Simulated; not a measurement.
Sr2NCl (R-3m), two-dimensional strain map

Method: DFT r2SCAN, scalar-relativistic, plane waves, PAW. The runs took a 500 eV cutoff, a Γ-centred 12×12×12 mesh and Gaussian smearing (0.05 eV). No spin polarisation. Energies are free energies at this smearing, counted from the undisturbed cell; pressure is positive in compression.

The undisturbed cell (as given, not relaxed at this level; it stands at 0.4 GPa, and it needn't be the usual structure):

```
CELL_PARAMETERS angstrom
1.94430 1.12254 6.96590
-1.94430 1.12254 6.96590
0.00000 -2.24508 6.96590
ATOMIC_POSITIONS crystal
Sr 0.23080 0.23080 0.23080
Sr 0.76920 0.76920 0.76920
N 0.50000 0.50000 0.50000
Cl 0.00000 0.00000 0.00000
```

The cell is strained by p along both x and y and by q along z, fractional coordinates fixed. Points are written (p, q).

Energy above the undisturbed cell in meV/atom (a dash: not computed):

| p \ q | -0.080 | -0.040 | 0.000 | 0.040 | 0.080 |
| --- | --- | --- | --- | --- | --- |
| -0.080 | 338.6 | 227.6 | 157.4 | 124.8 | 126.8 |
| -0.040 | 149.6 | – | 37.6 | – | 48.6 |
| 0.000 | 61.4 | ? | 0.0 | 8.2 | 40.0 |
| 0.040 | ? | – | ? | – | – |
| 0.080 | 101.8 | – | 103.4 | – | ? |

Task: Fill in the withheld energies.

Result: (0.000, -0.040): 17.2; (0.040, -0.080): 51.7; (0.040, 0.000): 26.9; (0.080, 0.080): 175.1.

Time and hardware: 18 of the runs behind this (r2SCAN single point; inputs of 4 atoms) needed 37 to 76 s of wall time each (median 49 s), on one thread of Arm Neoverse V1. Launch command: `dft run input.yaml --threads 1 --pin off --max-ram 2560MiB --backend cpu --events-out ev --progress --plain --runs-dir out`. The hosts were shared, and the program was a development build.
